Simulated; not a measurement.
Polymorphs of RbHg2

Theory: DFT PBE, scalar-relativistic, plane waves, PAW. Settings: cutoff 420 eV, Γ-centred meshes no coarser than 0.19 Å⁻¹ for metals and 0.3 Å⁻¹ for insulators (2π included), Gaussian smearing.

Temperature and zero-point effects are left out. Larger cells and other orderings weren't all tried, so the list isn't exhaustive. The k mesh leaves about 4 meV/atom of noise in metals. Spin–orbit coupling is left out. No run is spin-polarised.

```
#                    started from       space group  atoms  V (Å³/atom)  ΔE (meV/atom)  gap on mesh (eV)
1                   database cell     Imma (No. 74)      6         37.7              0              0.00
2  sites of a reported ThCu2 cell  P6/mmm (No. 191)      3         39.4             12              0.00
3          cubic Laves (C15) type   Fd-3m (No. 227)      6         35.3             55              0.00
4                   fluorite type   Fm-3m (No. 225)      3         49.3            177              0.00
```

The lowest structure: Space group Imma (No. 74), orthorhombic, a = 5.530 Å, b = 8.637 Å, c = 9.481 Å. Around Rb lie 12 Hg at 3.80–4.01 Å, 2 Rb at 4.42 Å and 2 Rb at 4.70 Å; around Hg lie 4 Hg at 3.20–3.30 Å. Its energy against the elements is -0.27 eV/atom. Formation energies are uncorrected and refer to the lowest elemental structures computed at the same level.

```cif
data_structure
_symmetry_space_group_name_H-M 'Imma'
_symmetry_Int_Tables_number 74
_cell_length_a 5.5300
_cell_length_b 8.6374
_cell_length_c 9.4814
_cell_angle_alpha 90.000
_cell_angle_beta 90.000
_cell_angle_gamma 90.000
_cell_volume 452.88
loop_
_atom_site_label
_atom_site_type_symbol
_atom_site_symmetry_multiplicity
_atom_site_Wyckoff_symbol
_atom_site_fract_x
_atom_site_fract_y
_atom_site_fract_z
_atom_site_occupancy
Rb1 Rb 4 e 0.50000 0.75000 0.54961 1
Hg1 Hg 8 h 0.50000 0.93904 0.16512 1
```

The second: Space group P6/mmm (No. 191), hexagonal, a = 5.438 Å, c = 4.620 Å. Around Rb lie 12 Hg at 3.90 Å; Hg has 3 Hg at 3.14 Å.

At what pressure would number 3, the only denser structure, take over if both were incompressible?

ΔE/ΔV is 55 meV/atom over 37.74 − 35.32 Å³/atom, about 3.6 GPa. This crude estimate ignores compression.

Time and hardware: 8 of the runs behind this took 4.5 s to 7.9 min of wall time each (median 41 s), on 1 to 2 threads of Intel Xeon 6975P-C (Granite Rapids), where recorded. Some hosts were shared, so the times are rough. The program was a development build.
